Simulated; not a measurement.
## How far is PAW off for Ca2NCl?

```yaml
crystal:
  lattice:
    - [1.82892, 1.05593, 6.57544]
    - [-1.82892, 1.05593, 6.57544]
    - [0.00000, -2.11185, 6.57544]
  atoms:
    - { symbol: Ca, position: [0.77113, 0.77113, 0.77113] }
    - { symbol: Ca, position: [0.22887, 0.22887, 0.22887] }
    - { symbol: N, position: [0.50000, 0.50000, 0.50000] }
    - { symbol: Cl, position: [0.00000, 0.00000, 0.00000] }
```

Atoms are numbered in the order listed.

The cell is the one relaxed in the Materials Project (mp-22936), not relaxed further here; entries there can be hypothetical.

Methods: DFT, r2SCAN, PAW with the program's default frozen-core files, scalar-relativistic; DFT, r2SCAN, all-electron PAW with datasets made for the crystal, scalar-relativistic; DFT, r2SCAN, all-electron LAPW, scalar-relativistic.

For PAW: a Γ-centred 8×8×8 k mesh, Fermi–Dirac smearing of 0.03 eV, cutoff 500 eV, no spin polarisation; the PAW files were made with PBE, and the program remakes their frozen cores for this functional. The crystal-made all-electron datasets (AE datasets) take a cutoff of 260 eV at this cell. LAPW targets a basis error of 0.5 meV/atom. The runs share mesh, smearing and spin set-up. Plane-wave (PAW) pressures include the program's estimate of the Pulay term.

Stress and pressure are positive in compression.

Levels count from the top of the valence band.

```csv
quantity,PAW,AE datasets,LAPW
pressure (GPa),-0.50,-0.50,-0.50
stress xx (GPa),-0.57,-0.56,-0.57
stress zz (GPa),-0.36,-0.37,-0.37
"force on Ca1, z (eV/Å)",0.075,0.074,0.075
band gap (eV),2.697,2.699,2.699
highest filled level at F (eV),0.000,0.000,0.000
lowest empty level at F (eV),2.697,2.699,2.699
highest filled level at L (eV),-0.030,-0.030,-0.030
lowest empty level at L (eV),3.500,3.501,3.501
highest filled level at Γ (eV),-0.028,-0.027,-0.027
lowest empty level at Γ (eV),3.451,3.453,3.453
field gradient Vzz at Ca1 (10²¹ V/m²),1.89,1.90,–
field gradient Vzz at N3 (10²¹ V/m²),1.09,1.10,–
field gradient Vzz at Cl4 (10²¹ V/m²),2.53,2.53,–
```

Cost: 3 timed runs behind this (inputs of 4 atoms) took 37 to 67 s of wall time each, on one thread of Arm Neoverse V2. Launch command: `dft run input.yaml --threads 1 --pin off --max-ram 4096MiB --backend cpu --events-out ev --progress --plain --runs-dir out`. The hosts were shared, so the times are rough. The program was a development build.
